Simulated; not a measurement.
# NiTe (P6_3/mmc): one cell, many starting occupations, part 2 of 3

Task: map the metastable states of NiTe (P6_3/mmc) by varying the start. Cell and atoms stay fixed.

DFT PBE+U (U = 3 eV, J = 0.9 eV on Ni d), plane waves, PAW. The steps go on from the part before.

### Step 4. Random orbitals: single harmonics, first filling

Edit input.yaml of step 3 so:

```diff
@@ -37,7 +37,7 @@
         matrix:
-          - [0.96988, 0.0, -0.00784, -0.00691, 0.0]
-          - [0.0, 0.44268, 0.0, 0.0, -0.47211]
-          - [-0.00784, 0.0, 0.43538, -0.47118, 0.0]
-          - [-0.00691, 0.0, -0.47118, 0.55473, 0.0]
-          - [0.0, -0.47211, 0.0, 0.0, 0.54732]
+          - [0.02, 0.0, 0.0, 0.0, 0.0]
+          - [0.0, 0.97, 0.0, 0.0, 0.0]
+          - [0.0, 0.0, 0.97, 0.0, 0.0]
+          - [0.0, 0.0, 0.0, 0.02, 0.0]
+          - [0.0, 0.0, 0.0, 0.0, 0.97]
       s1up:
@@ -51,14 +51,14 @@
         matrix:
-          - [0.96988, 0.0, 0.00784, -0.00691, 0.0]
-          - [0.0, 0.44268, 0.0, 0.0, 0.47211]
-          - [0.00784, 0.0, 0.43538, 0.47118, 0.0]
-          - [-0.00691, 0.0, 0.47118, 0.55473, 0.0]
-          - [0.0, 0.47211, 0.0, 0.0, 0.54732]
+          - [0.97, 0.0, 0.0, 0.0, 0.0]
+          - [0.0, 0.97, 0.0, 0.0, 0.0]
+          - [0.0, 0.0, 0.02, 0.0, 0.0]
+          - [0.0, 0.0, 0.0, 0.02, 0.0]
+          - [0.0, 0.0, 0.0, 0.0, 0.97]
       s4up:
         matrix:
-          - [0.96988, 0.0, -0.00784, -0.00691, 0.0]
-          - [0.0, 0.44268, 0.0, 0.0, -0.47211]
-          - [-0.00784, 0.0, 0.43538, -0.47118, 0.0]
-          - [-0.00691, 0.0, -0.47118, 0.55473, 0.0]
-          - [0.0, -0.47211, 0.0, 0.0, 0.54732]
+          - [0.97, 0.0, 0.0, 0.0, 0.0]
+          - [0.0, 0.97, 0.0, 0.0, 0.0]
+          - [0.0, 0.0, 0.02, 0.0, 0.0]
+          - [0.0, 0.0, 0.0, 0.97, 0.0]
+          - [0.0, 0.0, 0.0, 0.0, 0.02]
       s4down:
@@ -72,7 +72,7 @@
         matrix:
-          - [0.96988, 0.0, 0.00784, -0.00691, 0.0]
-          - [0.0, 0.44268, 0.0, 0.0, 0.47211]
-          - [0.00784, 0.0, 0.43538, 0.47118, 0.0]
-          - [-0.00691, 0.0, 0.47118, 0.55473, 0.0]
-          - [0.0, 0.47211, 0.0, 0.0, 0.54732]
+          - [0.97, 0.0, 0.0, 0.0, 0.0]
+          - [0.0, 0.97, 0.0, 0.0, 0.0]
+          - [0.0, 0.0, 0.02, 0.0, 0.0]
+          - [0.0, 0.0, 0.0, 0.97, 0.0]
+          - [0.0, 0.0, 0.0, 0.0, 0.02]
       s5down:
@@ -84,3 +84,3 @@
           - [0.0, 0.0, 0.0, 0.0, 0.97]
-    ns_hold: { iters: 10 }
+    ns_hold: { iters: 5 }
 scf:
```

The typed matrices put 0.97 on the chosen orbitals and 0.02 on the others, and are held for 5 cycles.

Launch:

```sh
$ dft run input.yaml --threads 4 --pin off --max-ram 6144MiB --backend cpu --events-out ev --progress --plain --runs-dir out
```

The program printed:

```text
Warning: crystal.symmetry: narrowed to the stabiliser of the occupation matrices — unitary ops 4 → 2, anti-unitary 4 → 0; lowered by the specified shells (site 0, l: d), (site 1, l: d), (site 4, l: d), (site 5, l: d); largest admitted image defect 2.8e-9, smallest excluded 9.5e-1 — at a splitting's scale: the group the occupation matrices' own texture admits
Warning: RAYON_NUM_THREADS=4 ignored (pool sized by the plan → 4); use --threads N
Ni: projections on atomic orbitals take those of the free atom [Ne] 3s2 3p6 3d8 4s2, of charge +0.00 (hamiltonian.pseudopotentials.projection_atoms); the dataset's partial waves leave at most 1.6e-6 of an orbital's norm unspanned inside its sphere
Te: projections on atomic orbitals take those of the free atom [Kr] 4d10 5s2 5p4, of charge +0.00 (hamiltonian.pseudopotentials.projection_atoms); the dataset's partial waves leave at most 7.8e-6 of an orbital's norm unspanned inside its sphere
Engine: dft, aarch64-unknown-linux-gnu
Pseudopotentials: kind: paw
Pseudopotential: Ni, paw, valence charge 18, recommended cutoff 420 eV (normal), Ni.paw
Pseudopotential: Te, paw, valence charge 16, recommended cutoff 420 eV (normal), Te.paw
Functional definition: PBE
  parameter kappa = 0.804
  parameter beta = 0.06672455060314922
  exchange = pbe_x(kappa = kappa, mu = beta*pi^2/3)
  correlation = pbe_c(beta = beta)
Crystal: 8 atoms, lattice volume = 145.201 Å³
Basis set: ecut = 420 eV, 2845 PW (Γ), exchange–correlation on 54×90×144 points (8 copies of the dense FFT grid, shifted against one another)
Bands: 87, of which v1, the nominal top of the filled ones, is band 68 counted from 1 (67 counted from 0)
Symmetry: 2 space group operations
k-points: 68 of 216 (time reversal used)
Non-local potential: Ni, projectors of the file, l = 0: 3, l = 1: 2, l = 2: 3, l = 3: 1
Non-local potential: Te, projectors of the file, l = 0: 2, l = 1: 2, l = 2: 2, l = 3: 2
PAW form: soft (Blöchl's): semilocal exchange-correlation on the pseudo side does not see the compensation charge
PAW one-centre angular grid: Ni, 590 points (default); XC on 64 Gauss nodes
PAW one-centre angular grid: Te, 590 points (default); XC on 64 Gauss nodes
Initial density: superposition of atomic densities (chi_scale 0.1, normalization cell)
Starting moments: Σ|m| = 8 μB on 4 of 8 sites
Initial wavefunctions: pseudopotential atomic-orbital guess
Functional: x = pbe(κ = 0.804, μ = 0.2195149727645171), c = pbe(β = 0.06672455060314922)
SCF iter   1: F=—  HF=-51275.183857 eV  |F-HF|=—  |Δ(HF+E_count)|=         —  Δρ=1.48e-1 (↑1.44e-1 ↓1.48e-1)  dr2=4.40e1  dr2_m=1.72e1  M=-0.196 μB ∫|m|=1.921 μB  β_m=0.30  ethr=3.10e-3  ⟨swp⟩=5.2  Hψ=40347  notcnv=0  defer=475
preconditioner: auto → Kerker (q_TF=auto, 2.699 Å⁻¹)  [metal: Δε(μ)=0.004 eV  Ē_g=10.705 eV  σ=0.050 eV  W_gap=0.04  n_scr=46 (ndim 8)  ℏωp=24.7 eV  f_vac=0.000  D(μ)=4.72/eV (n_scr^D=38)]
spin=Collinear: Kerker preconditioning applied to the charge; magnetization (m = ρ↑ − ρ↓) channel mixes plain (no charge-response kernel on spin).
SCF iter   2: F=—  HF=-51271.755907 eV  |F-HF|=—  |Δ(HF+E_count)|=    3.43e0  Δρ=5.43e-2 (↑5.25e-2 ↓5.43e-2)  dr2=2.25e0  dr2_m=2.68e0  M=-0.205 μB ∫|m|=3.822 μB  β_m=0.30  ethr=3.10e-3  ⟨swp⟩=3.3  Hψ=24821  notcnv=0  defer=1688
SCF iter   3: F=—  HF=-51271.431295 eV  |F-HF|=—  |Δ(HF+E_count)|=   3.25e-1  Δρ=4.76e-2 (↑4.72e-2 ↓4.76e-2)  dr2=3.04e0  dr2_m=2.52e0  M=-0.238 μB ∫|m|=3.187 μB  β_m=0.30  ethr=1.65e-3  ⟨swp⟩=2.3  Hψ=20352  notcnv=0  defer=1692
SCF iter   4: F=—  HF=-51271.162285 eV  |F-HF|=—  |Δ(HF+E_count)|=   2.69e-1  Δρ=4.27e-2 (↑2.83e-2 ↓4.27e-2)  dr2=2.89e0  dr2_m=1.01e0  M=-0.040 μB ∫|m|=3.609 μB  β_m=0.30  ethr=1.65e-3  ⟨swp⟩=2.2  Hψ=13997  notcnv=0  defer=1696
SCF iter   5: F=—  HF=-51271.116638 eV  |F-HF|=—  |Δ(HF+E_count)|=   4.56e-2  Δρ=2.15e-2 (↑2.15e-2 ↓2.10e-2)  dr2=1.40e0  dr2_m=2.04e-1  M=-0.311 μB ∫|m|=3.999 μB  β_m=1.00  ethr=1.65e-3  ⟨swp⟩=2.2  Hψ=15843  notcnv=0  defer=1681
SCF iter   6: F=—  HF=-51271.106244 eV  |F-HF|=—  |Δ(HF+E_count)|=   1.04e-2  Δρ=1.68e-2 (↑8.04e-3 ↓1.68e-2)  dr2=7.00e-1  dr2_m=3.53e-2  M=-0.100 μB ∫|m|=4.015 μB  β_m=0.30  ethr=1.03e-3  ⟨swp⟩=2.0  Hψ=11292  notcnv=0  defer=1677
Mixer restart at iter 6: flushing history
SCF iter   7: F=—  HF=-51272.832724 eV  |F-HF|=—  |Δ(HF+E_count)|=         —  Δρ=2.24e-2 (↑2.18e-2 ↓2.24e-2)  dr2=6.00e-1  dr2_m=4.95e-1  M=-0.249 μB ∫|m|=3.171 μB  β_m=0.30  ethr=5.14e-4  ⟨swp⟩=2.0  Hψ=13150  notcnv=0  defer=1676
Mixer restart at iter 7: flushing history
spin-set hold released at iteration 7 (site moments contracting): the magnetisation degrees of freedom join the quasi-Newton model from the next iteration; the mixer history was flushed
SCF iter   8: F=—  HF=-51274.049903 eV  |F-HF|=—  |Δ(HF+E_count)|=    1.22e0  Δρ=2.17e-2 (↑2.17e-2 ↓2.07e-2)  dr2=2.41e-1  dr2_m=5.36e-1  M=-0.252 μB ∫|m|=2.893 μB  β_m=0.65  ethr=4.41e-4  ⟨swp⟩=2.0  Hψ=17139  notcnv=0  defer=1696
[... 25 lines left out ...]
SCF iter  34: F=—  HF=-51276.396656 eV  |F-HF|=—  |Δ(HF+E_count)|=   1.96e-8  Δρ=5.56e-6 (↑5.56e-6 ↓4.93e-6)  dr2=1.02e-7  dr2_m=7.12e-9  M=0.000 μB ∫|m|=0.000 μB  β_m=0.95  ethr=2.11e-10  ⟨swp⟩=2.0  Hψ=12425  notcnv=0  defer=1764
SCF iter  35: F=—  HF=-51276.396656 eV  |F-HF|=—  |Δ(HF+E_count)|=   4.11e-8  Δρ=1.26e-5 (↑1.01e-5 ↓1.26e-5)  dr2=6.19e-7  dr2_m=2.24e-9  M=0.000 μB ∫|m|=0.000 μB  β_m=0.63  ethr=7.35e-11  ⟨swp⟩=15.4  Hψ=94727  notcnv=0  recentre
SCF iter  36: F=—  HF=-51276.396656 eV  |F-HF|=—  |Δ(HF+E_count)|=   3.19e-8  Δρ=7.31e-6 (↑7.31e-6 ↓4.86e-6)  dr2=1.56e-7  dr2_m=4.32e-9  M=0.000 μB ∫|m|=0.000 μB  β_m=0.46  ethr=7.52e-11  ⟨swp⟩=2.0  Hψ=18803  notcnv=0
iter 37 did not close the SCF: its close was put off for a magnetic moment that had not settled (scf_convergence_deferred on its scf_iter line)
SCF iter  37: F=-51276.396656 eV  HF=-51276.396656 eV  |F-HF|=1.33e-8  |Δ(HF+E_count)|=   7.22e-9  Δρ=2.54e-6 (↑2.54e-6 ↓1.59e-6)  dr2=1.50e-8  dr2_m=1.73e-9  M=0.000 μB ∫|m|=0.000 μB  β_m=0.50  ethr=7.35e-11  ⟨swp⟩=7.1  Hψ=61876  notcnv=0
iter 38 did not close the SCF: its close was put off for a magnetic moment that had not settled (scf_convergence_deferred on its scf_iter line)
SCF iter  38: F=-51276.396656 eV  HF=-51276.396656 eV  |F-HF|=2.98e-10  |Δ(HF+E_count)|=  4.29e-10  Δρ=9.94e-7 (↑9.94e-7 ↓7.08e-7)  dr2=1.23e-9  dr2_m=6.93e-10  M=-0.000 μB ∫|m|=0.000 μB  β_m=0.75  ethr=1.10e-11  ⟨swp⟩=5.5  Hψ=59474  notcnv=0
iter 39 did not close the SCF: its close was put off for a magnetic moment that had not settled (scf_convergence_deferred on its scf_iter line)
SCF iter  39: F=-51276.396656 eV  HF=-51276.396656 eV  |F-HF|=6.11e-10  |Δ(HF+E_count)|=   1.22e-9  Δρ=8.46e-7 (↑8.46e-7 ↓4.76e-7)  dr2=1.19e-9  dr2_m=2.51e-10  M=-0.000 μB ∫|m|=0.000 μB  β_m=0.88  ethr=1.00e-12  ⟨swp⟩=5.0  Hψ=56594  notcnv=0
SCF iter  40: F=-51276.396656 eV  HF=-51276.396656 eV  |F-HF|=5.20e-9  |Δ(HF+E_count)|=  8.15e-10  Δρ=1.13e-6 (↑1.05e-6 ↓1.13e-6)  dr2=5.38e-9  dr2_m=1.11e-10  M=-0.000 μB ∫|m|=0.000 μB  ethr=1.00e-12  ⟨swp⟩=5.0  Hψ=57940  notcnv=0
WARN: the starting moments were not kept: the SCF closed with an absolute magnetisation of 1.1e-4 μB, where they sum to 8 μB in size (4 sites). That is at most 0.1 of that sum. Measured as dr2_m measures the in/out step, that magnetisation stands 7.4e-9 eV from none, at or under the dr2_threshold of 1.0e-7 eV: it is no larger than a step whose dr2_m would equal this threshold. The system may hold no moment; this SCF shows only that its start led to no more than that. To try another start: raise the starting moments (crystal.atoms[].spin, magnetization.per_species, magnetization.initial_magnetization, or on a non-collinear deck that types none of these the spinor_matrix: blocks that start its atoms; where the total moment is fixed, keep their sum and leave initial_magnetization as it is; typed ones take the place of any that the run laid by itself, positive ones on a crystal's lanthanoids without a Hubbard term where scf.initial_density.shell_occupations: [] is typed) or, if the notice of its spin-set hold's release reads "site moments contracting" or "site moments show no strong build", lengthen the hold (scf.mixing.spin_hold: { on: { confirm: 4 } }). Each may lead to a state that holds a moment. A second SCF, from the converged charge density, with the starting moments and any scf.initial_density.shell_occupations laid on it anew, would have followed, and was not run: the deck does not ask for one (magnetization.retry_lost_moments is false, the default). To let it run, set magnetization.retry_lost_moments: true and run the deck again, where that key's refused combinations let it; where memory then withholds it, that run's warning says so.
WARN: hamiltonian.hubbard: on 4 of 8 specified blocks the occupation matrix of this SCF's result fails the test of the specified filling. At site 0 ↓ (sites count from 0 in the list of atoms of the cell that this SCF solves) the least filled combination of the orbitals specified full has occupation 0.828, and the fullest combination of the orbitals specified empty has occupation 0.930; the filling counts as kept where the first is at least 0.75 and exceeds the second by more than 0.25. The same holds at site 1 ↓, site 4 ↑, site 5 ↑. The state of this SCF's result may not hold the specified filling, though these bounds can also misjudge a state that does. This warning does not say which state is lower in energy, or whether the specified filling is a self-consistent state at all; see hamiltonian.hubbard.sites[].starting_ns, Limitations, and scf.initial_density.shell_occupations in the input reference
SCF 1 converged in 40 iterations: F = -51276.396656 eV  dr2 = 5.38e-9
SCF converged after 40 iterations
Magnetization: -0.0000 μB (68.0000 up, 68.0000 down)
Absolute magnetization: 0.0001 μB (∫|ρ↑−ρ↓|, with the PAW one-centre terms)
Spin contamination: 0.0000 ħ² per cell (⟨S²⟩ above its minimum at these occupations)
Per-site moments (μB) at R_I (Å): [(1.571236310504996e-5, 1.0922188219926698), (-1.69512874900435e-5, 1.0922188219926696), (4.612711044930262e-7, 1.0922188219926696), (2.202119469930587e-8, 1.0922188219926696), (2.535674666097013e-5, 1.0922188219926696), (-3.456419633746637e-5, 1.0922188219926696), (1.6061187869297723e-7, 1.0922188219926698), (6.069007695545782e-7, 1.0922188219926696)]
Free energy (F): -51276.396656 eV
Harris-Foulkes:  -51276.396656 eV  (|F-HF|=5.20e-9)
Internal energy: -51276.392977 eV  (E = F + TS)
E sigma→0 (E₀):  -51276.394816 eV
Entropy (-TS):   -0.003679 eV (-0.460 meV/atom)
Fermi energy:    14.896764 eV
--- Per-component energies (eV) ---
  E_band       = -2071.675323
  E_kinetic    = 1872.532762
  E_local      = -20619.619915  (includes V_loc(G=0)·N_el)
  E_nonlocal   = 1341.664109
  E_hartree    = 9954.390535
  E_xc         = -837.425477
  E_vxc        = -855.820956  (∫ρ·V_xc dr)
  E_hubbard    = 3.560910  (on-site DFT+U / exact-exchange correction)
  E_vhub       = -30.755622  (the Hubbard potential's part of the band-sum identity)
  E_paw        = -25205.656228  (= ΣΔE_a)
  E_vpaw       = -3688.459348  (= ΣTr[D̂ρ^β])
  E_aug_tail   = 0.001561  (compensation charges beyond the density's cutoff)
  E_ewald      = -17785.841234
  E_smearing   = -0.003679  (= −TS)
  E_closure    = -0.000000  (closes the sum)
  Σ components = -51276.396656   (vs F -51276.396656, Δ=0.00e0)
--- DFT+U+J on-site energies (Liechtenstein; fll double counting; per corrected site; eV) ---
  site 0 (l=d): U=3.0000  J=0.9000  Tr N=9.0184  E_int=95.119399  E_dc=94.229170  E_U=0.890229
  site 1 (l=d): U=3.0000  J=0.9000  Tr N=9.0185  E_int=95.119744  E_dc=94.229527  E_U=0.890217
  site 4 (l=d): U=3.0000  J=0.9000  Tr N=9.0184  E_int=95.119336  E_dc=94.229105  E_U=0.890231
  site 5 (l=d): U=3.0000  J=0.9000  Tr N=9.0184  E_int=95.119282  E_dc=94.229049  E_U=0.890233
--- Specified on-site occupations, and those of the state reported ---
  electrons in the specified blocks: 31.2000 specified, 36.0737 found
  site 1 (l=d) ↓: largest change of an orbital's occupation 0.9413; electrons 2.9500 specified, 4.5092 found; spectral distance 1.1437
  site 0 (l=d) ↓: largest change of an orbital's occupation 0.9103; electrons 2.9500 specified, 4.5092 found; spectral distance 1.1437
  site 4 (l=d) ↑: largest change of an orbital's occupation 0.8862; electrons 2.9500 specified, 4.5092 found; spectral distance 1.1437
  site 5 (l=d) ↑: largest change of an orbital's occupation 0.8862; electrons 2.9500 specified, 4.5092 found; spectral distance 1.1437
  site 4 (l=d) ↓: largest change of an orbital's occupation 0.1422; electrons 4.8500 specified, 4.5092 found; spectral distance 0.2048
  site 1 (l=d) ↑: largest change of an orbital's occupation 0.1422; electrons 4.8500 specified, 4.5092 found; spectral distance 0.2048
  site 0 (l=d) ↑: largest change of an orbital's occupation 0.1422; electrons 4.8500 specified, 4.5092 found; spectral distance 0.2048
  site 5 (l=d) ↓: largest change of an orbital's occupation 0.1422; electrons 4.8500 specified, 4.5092 found; spectral distance 0.2048
--- Forces (eV/Å), atoms counted from 1 ---
  atom   1  Ni     0.00000000    -0.00000268     0.00000498
  atom   2  Ni     0.00000000    -0.00000020    -0.00000062
  atom   3  Te    -0.00000000     0.01192468    -0.00000337
  atom   4  Te     0.00000000    -0.01191558     0.00000560
  atom   5  Ni    -0.00000000     0.00000273    -0.00000490
  atom   6  Ni    -0.00000000     0.00000031     0.00000052
  atom   7  Te    -0.00000000     0.01191429    -0.00000520
  atom   8  Te     0.00000000    -0.01192343     0.00000298
  max |Σ_I F_I| component: 1.25e-7 eV/Å
--- Stress (GPa, compression-positive) ---
        3.482395       0.000000      -0.000000
        0.000000       3.055535       0.000001
       -0.000000       0.000001       0.394074
  P = ⅓ Tr σ = 2.3107 GPa (23.107 kbar)
--- Band table (eV; the first three rows and the last of 136) ---
[... 4 lines left out ...]
Occupation matrices written to <dir>
--- Löwdin populations: 8 sites ---
  site symbol       q [e]    m [muB]
     0     Ni     17.6859     0.0000
     1     Ni     17.6859    -0.0000
     2     Te     16.0449     0.0000
     3     Te     16.0449    -0.0000
     4     Ni     17.6859     0.0000
     5     Ni     17.6859    -0.0000
     6     Te     16.0449     0.0000
     7     Te     16.0449     0.0000
  spilling = 0.007919 (of n_electrons = 136.000000)
--- Occupation matrices: 4 shells (run DFT+U table (all-electron-ortho-atomic); ε = 1.15e-3) ---
  Ni0 d_3D: site group D3d (-3m); on the run's cell C2h (2/m)
  Ni0 d_3D up     Tr n = 4.5092  λ = 0.828 0.829 0.930 0.961 0.961  [2× yz 0.28 Eg(1.00)/Ag(0.50) | z2 1.00 A1g(1.00)/Ag(1.00) | 2× x2-y2 0.28 Eg(1.00)/Ag(0.50)]
  Ni0 d_3D dn     Tr n = 4.5092  λ = 0.828 0.829 0.930 0.961 0.961  [2× yz 0.28 Eg(1.00)/Ag(0.50) | z2 1.00 A1g(1.00)/Ag(1.00) | 2× x2-y2 0.28 Eg(1.00)/Ag(0.50)]
  specified occupation → Ni0 d_3D up: matrix, ‖Δ‖_F = 0.2048, Tr Δ = +0.3408, displaced = 0.1704, d_λ = 0.2048; orbital distance = 0.0000
  specified occupation → Ni0 d_3D dn: matrix, ‖Δ‖_F = 1.2824, Tr Δ = -1.5592, displaced = 1.0183, d_λ = 1.1437; orbital distance = 1.7675
  Ni1 d_3D: site group D3d (-3m); on the run's cell C2h (2/m)
  Ni1 d_3D up     Tr n = 4.5092  λ = 0.828 0.829 0.930 0.961 0.961  [2× yz 0.28 Eg(1.00)/Ag(0.50) | z2 1.00 A1g(1.00)/Ag(1.00) | 2× x2-y2 0.28 Eg(1.00)/Ag(0.50)]
  Ni1 d_3D dn     Tr n = 4.5092  λ = 0.828 0.829 0.930 0.961 0.961  [2× yz 0.28 Eg(1.00)/Ag(0.50) | z2 1.00 A1g(1.00)/Ag(1.00) | 2× x2-y2 0.28 Eg(1.00)/Ag(0.50)]
  specified occupation → Ni1 d_3D up: matrix, ‖Δ‖_F = 0.2048, Tr Δ = +0.3408, displaced = 0.1704, d_λ = 0.2048; orbital distance = 0.0000
  specified occupation → Ni1 d_3D dn: matrix, ‖Δ‖_F = 1.2497, Tr Δ = -1.5592, displaced = 0.9703, d_λ = 1.1437; orbital distance = 1.4143
  Ni4 d_3D: site group D3d (-3m); on the run's cell C2h (2/m)
  Ni4 d_3D up     Tr n = 4.5092  λ = 0.828 0.829 0.930 0.961 0.961  [2× yz 0.28 Eg(1.00)/Ag(0.50) | z2 1.00 A1g(1.00)/Ag(1.00) | 2× x2-y2 0.28 Eg(1.00)/Ag(0.50)]
  Ni4 d_3D dn     Tr n = 4.5092  λ = 0.828 0.829 0.930 0.961 0.961  [2× yz 0.28 Eg(1.00)/Ag(0.50) | z2 1.00 A1g(1.00)/Ag(1.00) | 2× x2-y2 0.28 Eg(1.00)/Ag(0.50)]
  specified occupation → Ni4 d_3D up: matrix, ‖Δ‖_F = 1.2485, Tr Δ = -1.5592, displaced = 0.9779, d_λ = 1.1437; orbital distance = 1.4080
  specified occupation → Ni4 d_3D dn: matrix, ‖Δ‖_F = 0.2048, Tr Δ = +0.3408, displaced = 0.1704, d_λ = 0.2048; orbital distance = 0.0000
  Ni5 d_3D: site group D3d (-3m); on the run's cell C2h (2/m)
  Ni5 d_3D up     Tr n = 4.5092  λ = 0.828 0.829 0.930 0.961 0.961  [2× yz 0.28 Eg(1.00)/Ag(0.50) | z2 1.00 A1g(1.00)/Ag(1.00) | 2× x2-y2 0.28 Eg(1.00)/Ag(0.50)]
  Ni5 d_3D dn     Tr n = 4.5092  λ = 0.828 0.829 0.930 0.961 0.961  [2× yz 0.28 Eg(1.00)/Ag(0.50) | z2 1.00 A1g(1.00)/Ag(1.00) | 2× x2-y2 0.28 Eg(1.00)/Ag(0.50)]
  specified occupation → Ni5 d_3D up: matrix, ‖Δ‖_F = 1.2485, Tr Δ = -1.5592, displaced = 0.9779, d_λ = 1.1437; orbital distance = 1.4080
  specified occupation → Ni5 d_3D dn: matrix, ‖Δ‖_F = 0.2048, Tr Δ = +0.3408, displaced = 0.1704, d_λ = 0.2048; orbital distance = 0.0000
  Tr n, λ and their labels are of the run-group-symmetrised matrices; stabiliser: 32 of 32 elements of G0×{1,Θ} (closed), max defect 3.3e-5 at τ = 2.4e-4
```

It took 3.4 min on 4 threads of Arm Neoverse V1, shared host; peak memory 1.6 GiB.

Result: no gap, pressure 2.3 GPa, no moment over 0.05 μB in any sphere, largest force component 0.01 eV/Å, 2 symmetry operations imposed. The program reports that the typed filling wasn't kept.

The shells' filling, with natural orbitals sorted by occupation:

```csv
shell,channel,electrons,over 0.8,0.2 to 0.8,under 0.2
Ni 3d (atom 1),up,4.51,5,0,0
Ni 3d (atom 1),down,4.51,5,0,0
```

Density in a lattice plane of the grid's cell (edges 3.96 and 10.71 Å, at 0.000 of the third edge), which holds Ni.

Ten even steps from ' ' (0.14 e/Å³) to '@' (60.97 e/Å³):
```
..              
                
                
..              
@@..          ..
..              
                
                
..              
@@..          ..
..              
                
                
..              
@@..          ..
..              
                
                
..              
@@..          ..
```
Columns run along the first of these edges and rows up along the second, over one cell in 8 and 20 even steps from the bottom left corner. Atoms in the plane (fractional): Ni at (0.00, 1.00), Ni at (0.00, 0.25), Ni at (0.00, 0.50), Ni at (0.00, 0.75).

ELF in the same plane.

Ten even steps from '0' (0.17) to '9' (0.73):
```
31034301
00365630
00365630
31034301
93010103
31034301
00365630
00365630
31034301
93010103
31034301
00365630
00365630
31034301
93010103
31034301
00365630
00365630
31034301
93010103
```
Columns run along the first of these edges and rows up along the second, over one cell in 8 and 20 even steps from the bottom left corner. Atoms in the plane (fractional): Ni at (0.00, 1.00), Ni at (0.00, 0.25), Ni at (0.00, 0.50), Ni at (0.00, 0.75).

Both are smooth fields of the valence electrons: close to the nuclei they are not physical.

Maxima of ELF outside the ion cores: 0.57 beside Te, off the lines to its neighbours, 1.2 Å from Te; 0.57 on the Te–Ni line, 1.2 Å from Te.

ELF in the plane through atom 1 (Ni) and two of its nearest Te neighbours, 7.2 Å on a side, that atom in the middle and its first bond to the right.

Values, 10 rows by 13 columns:
```
0.49 0.47 0.53 0.36 0.22 0.50 0.50 0.49 0.49 0.24 0.17 0.18 0.22
0.54 0.50 0.49 0.25 0.30 0.48 0.04 0.02 0.49 0.29 0.29 0.62 0.25
0.20 0.28 0.17 0.09 0.24 0.51 0.35 0.34 0.51 0.28 0.21 0.26 0.18
0.34 0.51 0.48 0.38 0.20 0.26 0.33 0.39 0.24 0.36 0.54 0.53 0.37
0.50 0.17 0.10 0.49 0.33 0.24 0.43 0.25 0.34 0.49 0.11 0.17 0.49
0.49 0.17 0.11 0.49 0.34 0.25 0.43 0.24 0.33 0.49 0.10 0.17 0.50
0.37 0.53 0.54 0.36 0.24 0.39 0.33 0.26 0.20 0.38 0.48 0.51 0.34
0.18 0.26 0.21 0.28 0.51 0.34 0.35 0.51 0.24 0.09 0.17 0.28 0.20
0.25 0.62 0.29 0.29 0.49 0.02 0.04 0.48 0.30 0.25 0.49 0.50 0.54
0.22 0.18 0.17 0.24 0.49 0.49 0.50 0.50 0.22 0.36 0.53 0.47 0.49
```
Atoms in the plane (Å from the middle): Te (-0.3, -2.6), Te (-2.6, 0.0), Ni (-3.0, -2.6), Te (2.6, 0.0), Te (0.3, 2.6), Ni (0.0, 0.0), Ni (3.0, 2.6).

(Continued in part 3 of 3.)
